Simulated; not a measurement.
The cell is a 14-atom cell of MgIn2S4 (Fd-3m) from a materials database; cell and atoms were relaxed with r2SCAN. It is cubic, Fd-3m (No. 227); a = 10.802 Å in the conventional setting, 22.51 Å³ an atom. Mg is surrounded by 4 S at 2.47 Å; In is surrounded by 6 S at 2.63 Å; S is surrounded by 1 Mg at 2.47 Å and 3 In at 2.63 Å.

4 runs of the program on this cell differ in the functional (and in the settings that go with it). Levels are in eV from each run's valence top; v1 is the last filled band, c1 the first empty one.

Run A, mean stress -0.3 GPa (compression positive):

| point | v4 | v3 | v2 | v1 | c1 | c2 |
| --- | --- | --- | --- | --- | --- | --- |
| Γ | -0.17 | 0.00 | 0.00 | 0.00 | 3.46 | 3.46 |
| X | -0.47 | -0.47 | -0.11 | -0.11 | 5.10 | 5.10 |
| U | -0.82 | -0.58 | -0.37 | -0.05 | 5.12 | 5.24 |
| L | -0.46 | -0.38 | -0.06 | -0.06 | 4.76 | 4.76 |
| W | -0.72 | -0.72 | -0.26 | -0.26 | 5.31 | 5.31 |

Run B, mean stress +1.8 GPa (compression positive):

| point | v4 | v3 | v2 | v1 | c1 | c2 |
| --- | --- | --- | --- | --- | --- | --- |
| Γ | -0.16 | 0.00 | 0.00 | 0.00 | 1.83 | 1.83 |
| X | -0.43 | -0.43 | -0.12 | -0.12 | 3.31 | 3.31 |
| U | -0.77 | -0.53 | -0.36 | -0.06 | 3.33 | 3.43 |
| L | -0.42 | -0.35 | -0.06 | -0.06 | 3.01 | 3.01 |
| W | -0.67 | -0.67 | -0.27 | -0.27 | 3.50 | 3.50 |

Run C, mean stress -0.2 GPa (compression positive):

| point | v4 | v3 | v2 | v1 | c1 | c2 |
| --- | --- | --- | --- | --- | --- | --- |
| Γ | -0.17 | 0.00 | 0.00 | 0.00 | 2.75 | 2.75 |
| X | -0.47 | -0.47 | -0.12 | -0.12 | 4.37 | 4.37 |
| U | -0.82 | -0.58 | -0.38 | -0.06 | 4.39 | 4.51 |
| L | -0.46 | -0.37 | -0.06 | -0.06 | 4.03 | 4.03 |
| W | -0.72 | -0.72 | -0.28 | -0.28 | 4.57 | 4.57 |

Run D, mean stress 0.0 GPa (compression positive):

| point | v4 | v3 | v2 | v1 | c1 | c2 |
| --- | --- | --- | --- | --- | --- | --- |
| Γ | -0.16 | 0.00 | 0.00 | 0.00 | 2.21 | 2.21 |
| X | -0.45 | -0.45 | -0.12 | -0.12 | 3.76 | 3.76 |
| U | -0.78 | -0.55 | -0.37 | -0.06 | 3.76 | 3.88 |
| L | -0.44 | -0.36 | -0.06 | -0.06 | 3.42 | 3.42 |
| W | -0.68 | -0.68 | -0.27 | -0.27 | 3.93 | 3.93 |

Task: Match the runs to PBE, r2SCAN, HSE06, PBE0.

Result: A is PBE0, B is PBE, C is HSE06, D is r2SCAN. In order of the gap: PBE 1.83, r2SCAN 2.21, HSE06 2.75, PBE0 3.46 eV.

The values are computed, spin-unpolarised, and not measurements.

Spin-orbit coupling is left out, which matters wherever the heavy atoms make up the band edges.

The stress of a hybrid is loosely converged in these runs.

The meshes of the hybrids are coarse, so their gaps aren't converged to the digits shown.

Wall-clock times with 14 atoms in the input: r2SCAN single point, 15 s; PBE band structure, 21 s; PBE relaxation, 32 s; r2SCAN relaxation, 42 s; HSE06 single point, 45 s; PBE0 single point, 55 s. They ran on one NVIDIA H100 GPU, with 2 threads of AMD EPYC 7R13 (Zen 3). Each time covers all that its run computed. The hosts were shared, so the times are rough. The program was a development build.
